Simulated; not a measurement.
# ZnSiP2: the cost of one run

Program: an electronic-structure code. Level of theory: DFT PBE, scalar-relativistic, plane waves, PAW. These are calculated values, not measurements.

1 further run of the same task is left out (it didn't finish).

## (1) The structure to begin with

It takes space group I-42d (No. 122, tetragonal). Conventional cell: a = 5.373 Å, b = 5.373 Å, c = 10.460 Å, α = 90.00°, β = 90.00°, γ = 90.00°. Zn (site symmetry -4) has 4 P at 2.36 Å as nearest neighbours. Si (site symmetry -4) is surrounded by 4 P at 2.25 Å. P (site symmetry 2) is surrounded by 2 Si at 2.25 Å and 2 Zn at 2.36 Å.

Coordinates:

```cif
data_structure
_symmetry_space_group_name_H-M 'I-42d'
_symmetry_Int_Tables_number 122
_cell_length_a 5.3734
_cell_length_b 5.3734
_cell_length_c 10.4601
_cell_angle_alpha 90.000
_cell_angle_beta 90.000
_cell_angle_gamma 90.000
_cell_volume 302.02
loop_
_atom_site_label
_atom_site_type_symbol
_atom_site_symmetry_multiplicity
_atom_site_Wyckoff_symbol
_atom_site_fract_x
_atom_site_fract_y
_atom_site_fract_z
_atom_site_occupancy
Zn1 Zn 4 a 0.00000 0.00000 0.00000 1
Si1 Si 4 b 0.50000 0.50000 0.00000 1
P1 P 8 d 0.26730 0.25000 0.12500 1
```

The structure comes from the Materials Project (structure only).

## (2) One atom moved

Against the listed cell: atom 6 (P) moved by 0.15 Å.

Input file input.yaml:

```yaml
crystal:
  lattice:
    - [-2.6867032364, 2.6867032364, 5.2300306318]
    - [2.6867032364, -2.6867032364, 5.2300306318]
    - [2.6867032364, 2.6867032364, -5.2300306318]
  atoms:
    - { symbol: Zn, position: [0.0, 0.0, 0.0] }
    - { symbol: Zn, position: [0.75, 0.25, 0.5] }
    - { symbol: Si, position: [0.5, 0.5, 0.0] }
    - { symbol: Si, position: [0.25, 0.75, 0.5] }
    - { symbol: P, position: [0.375, 0.3923012, 0.5173012] }
    - { symbol: P, position: [0.8893402602, 0.8720390602, 0.4826988] }
    - { symbol: P, position: [0.6076988, 0.125, 0.9826988] }
    - { symbol: P, position: [0.1423012, 0.625, 0.0173012] }
basis:
  ecutwfc: 420
kpoints:
  mp_grid: { grid: [8, 8, 8] }
hamiltonian:
  xc: pbe
scf:
  occupations: { method: gaussian, width: 0.02 }
output:
  forces: true
  stress: true
  eigenvalues: true
  populations: true
```

Command:

```sh
$ dft run input.yaml --threads 1 --pin off --max-ram 2560MiB --backend cpu --events-out ev --progress --plain --runs-dir out
```

**Question.** How long does this run take on 1 thread of AMD EPYC 9R45 (Zen 5), shared host, and how much memory does it need?

About 62 s, with a peak of 1.2 GiB.
